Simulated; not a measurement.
The system is NbRu3.

```xyz
4
Lattice="3.8851 0.0000 0.0000 0.0000 3.8851 0.0000 0.0000 0.0000 3.8851" Properties=species:S:1:pos:R:3 pbc="T T T"
Ru    1.9426    0.0000    1.9426
Ru    1.9426    1.9426    0.0000
Ru    0.0000    1.9426    1.9426
Nb    0.0000    0.0000    0.0000
```

The cell comes from a database or a generator and needn't be the stable form of this composition.

```yaml
Program: an electronic-structure code
Task: single point
Functional: PBEsol
Potentials_or_basis: built-in PAW
Cutoff: "420 eV (not typed: the program's choice for these potentials)"
k_mesh: 7 × 7 × 7
Occupations: fermi-dirac, width 0.05 eV
Spin: no spin polarisation
```

On this cell: pressure -7.3 GPa; largest force zero by symmetry; band gap on the k mesh none (metal or under the smearing width).

The same run follows on a disturbed copy (atoms moved at random, drawn with an rms of 0.05 Å):

```xyz
4
Lattice="3.8851 0.0000 0.0000 0.0000 3.8851 0.0000 0.0000 0.0000 3.8851" Properties=species:S:1:pos:R:3 pbc="T T T"
Ru    1.9348   -0.0030    1.9360
Ru    1.9630    1.9717   -0.0410
Ru   -0.0230    1.9328    1.9018
Nb    0.0051   -0.0873   -0.0118
```

Task: What changes?

Result: The energy (extrapolated to zero smearing) moves by +12.6 meV/atom; pressure -6.6 GPa; largest force 0.727 eV/Å; band gap on the k mesh none (metal or under the smearing width).

Forces on the atoms (eV/Å):
```
Ru   0.028  0.111 -0.191
Ru  -0.256 -0.610  0.121
Ru   0.209 -0.223  0.157
Nb   0.019  0.722 -0.087
```

Stress tensor (GPa, compression positive):
```
-6.60  0.21 -0.02
 0.21 -6.59 -0.33
-0.02 -0.33 -6.60
```

Caveats: the PAW data sets come from PBE, with cores solved anew for the run's functional, which leaves a small shift of forces and pressure.

Cost: of two timed runs behind this (PBEsol single point; inputs of 4 atoms), the shorter took 1.5 s of wall time and the longer 15 s, on one thread of Intel Xeon at 2.3 GHz. Launch command: `dft run input.yaml --threads 1 --pin off --max-ram 3584MiB --backend cpu --events-out ev --progress --plain --runs-dir out`. The hosts were shared, and the program was a development build.
